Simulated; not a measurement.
**Pressure against volume: SrGaSiH**

```cif
data_structure
_symmetry_space_group_name_H-M 'P3m1'
_symmetry_Int_Tables_number 156
_cell_length_a 4.1881
_cell_length_b 4.1881
_cell_length_c 5.0025
_cell_angle_alpha 90.000
_cell_angle_beta 90.000
_cell_angle_gamma 120.000
_cell_volume 75.99
loop_
_atom_site_label
_atom_site_type_symbol
_atom_site_symmetry_multiplicity
_atom_site_Wyckoff_symbol
_atom_site_fract_x
_atom_site_fract_y
_atom_site_fract_z
_atom_site_occupancy
Sr1 Sr 1 a 0.00000 0.00000 0.00000 1
Ga1 Ga 1 c 0.66667 0.33333 0.54940 1
Si1 Si 1 b 0.33333 0.66667 0.44440 1
H1 H 1 c 0.66667 0.33333 0.90310 1
```

The runs use the primitive cell with vectors (4.188, 0.000, 0.000), (-2.094, 3.627, 0.000), (0.000, 0.000, 5.003) Å, to which the k mesh refers.

Symmetry: P3m1, No. 156, trigonal system. Conventional cell: a = 4.188 Å, b = 4.188 Å, c = 5.003 Å, α = 90.00°, β = 90.00°, γ = 120.00°. Around Sr (site symmetry 3m) lie 3 H at 2.47 Å. Around Ga (site symmetry 3m) lie 1 H at 1.77 Å. Around Si (site symmetry 3m) lie 3 Ga at 2.47 Å. H (site symmetry 3m) has 1 Ga at 1.77 Å as nearest neighbours.

The cell is COD entry 4124020, as deposited and not checked against the literature; nothing was relaxed.

Levels of theory: DFT, PBE, all-electron LAPW, scalar-relativistic; DFT, PBE, PAW with the program's default frozen-core files, scalar-relativistic.

For LAPW: a Γ-centred 7×7×5 k mesh, Fermi–Dirac smearing of 0.02 eV, basis error target 0.5 meV/atom, no spin polarisation. PAW takes a cutoff of 420 eV at this cell. The runs share mesh, smearing and spin set-up. Plane-wave (PAW) pressures include the program's estimate of the Pulay term.

The cell above is scaled evenly, with fractional coordinates and shape held.

```json
{"V/V(cell)": "0.9500", "V (Å³/atom)": "18.047", "P, LAPW (GPa)": "3.23", "P, PAW (GPa)": "3.25", "gap on the k mesh, LAPW (eV)": "0.73", "free energy over the lowest listed, PAW (meV/atom)": "9.3"}
{"V/V(cell)": "0.9750", "V (Å³/atom)": "18.522", "P, LAPW (GPa)": "?", "P, PAW (GPa)": "?", "gap on the k mesh, LAPW (eV)": "?", "free energy over the lowest listed, PAW (meV/atom)": "?"}
{"V/V(cell)": "1.0000", "V (Å³/atom)": "18.997", "P, LAPW (GPa)": "0.02", "P, PAW (GPa)": "0.03", "gap on the k mesh, LAPW (eV)": "0.76", "free energy over the lowest listed, PAW (meV/atom)": "0.0"}
{"V/V(cell)": "1.0250", "V (Å³/atom)": "19.472", "P, LAPW (GPa)": "-1.30", "P, PAW (GPa)": "-1.29", "gap on the k mesh, LAPW (eV)": "0.77", "free energy over the lowest listed, PAW (meV/atom)": "1.9"}
{"V/V(cell)": "1.0500", "V (Å³/atom)": "19.947", "P, LAPW (GPa)": "-2.45", "P, PAW (GPa)": "-2.44", "gap on the k mesh, LAPW (eV)": "0.78", "free energy over the lowest listed, PAW (meV/atom)": "7.5"}
```

Task: Fill in the row V/V(cell) = 0.9750.

Result: P, LAPW (GPa) = 1.52, P, PAW (GPa) = 1.53, gap on the k mesh, LAPW (eV) = 0.74, free energy over the lowest listed, PAW (meV/atom) = 2.3.

Task: What do Birch–Murnaghan fits to the pressures give?

Result: LAPW: V0 = 19.00 Å³/atom, B0 = 56 GPa, B0′ = 4.3; PAW: V0 = 19.01 Å³/atom, B0 = 56 GPa, B0′ = 4.3.

PAW's V0 lies 0.02 % from the all-electron value and its B0 0.0 %. With shape and internal coordinates held, B0 is an upper bound to the relaxed modulus.

Run times: 10 timed runs behind this (inputs of 4 atoms) took 6.5 to 74 s of wall time each (median 51 s), on one thread of Intel Xeon at 2.7 GHz (where recorded). Some hosts were shared, so the times are rough. The program was a development build.
